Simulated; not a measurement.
**How the vibrations of Ta$_{2}$C change with volume**

The calculation used an electronic-structure code, DFT PBEsol, scalar-relativistic, plane waves, PAW. Plane waves to 420 eV; Γ-centred k mesh 18×18×8; Fermi-Dirac smearing of 0.15 eV. No spin polarisation. Phonons by linear response, acoustic sum rule imposed.

Relaxed structure:
```yaml
crystal:
  lattice:
    - [3.09589, 0.00000, 0.00000]
    - [-1.54794, 2.68112, 0.00000]
    - [0.00000, 0.00000, 4.92017]
  atoms:
    - { symbol: Ta, position: [0.33333, 0.66667, 0.25283] }
    - { symbol: Ta, position: [0.66667, 0.33333, 0.74717] }
    - { symbol: C, position: [0.00000, 0.00000, 0.00000] }
```

In a metal, frequencies depend on the k mesh and the smearing, soft modes most. Spin–orbit coupling is left out, which can shift energies with elements as heavy as these.

Cells at 0.98 and 1.02 times the equilibrium volume were relaxed in shape and atoms as far as symmetry leaves them free; γ = −d ln ν / d ln V, modes matched by rank.

Q: Give the optical frequencies at Γ (cm⁻¹) at the three volumes and the mode Grüneisen parameters.

A:
```tsv
0.98 V	V	1.02 V	γ	degeneracy
133	129	125	1.57	2
224	217	211	1.59	1
665	647	630	1.32	1
681	666	650	1.16	2
```

Q: What pressures hold the two strained cells, and what bulk modulus follows?

A: 5.70 GPa at 0.98 V and -5.12 GPa at 1.02 V, so B = −dP/d ln V ≈ 271 GPa.

Wall time of the runs, where recorded: PBEsol cell relaxation (3 atoms), 37 s; PBEsol fixed-volume relaxation (2 runs, 3 atoms), 78 to 89 s each; PBEsol phonon run (3 runs), 2.9 to 5.8 min each. They ran on one thread of AMD EPYC 7R43 (Zen 3) or Intel Xeon Platinum 8488C (Sapphire Rapids). The times give a sense of scale, and aren't a controlled comparison. The hosts were shared, so the times are rough. The program was a development build.
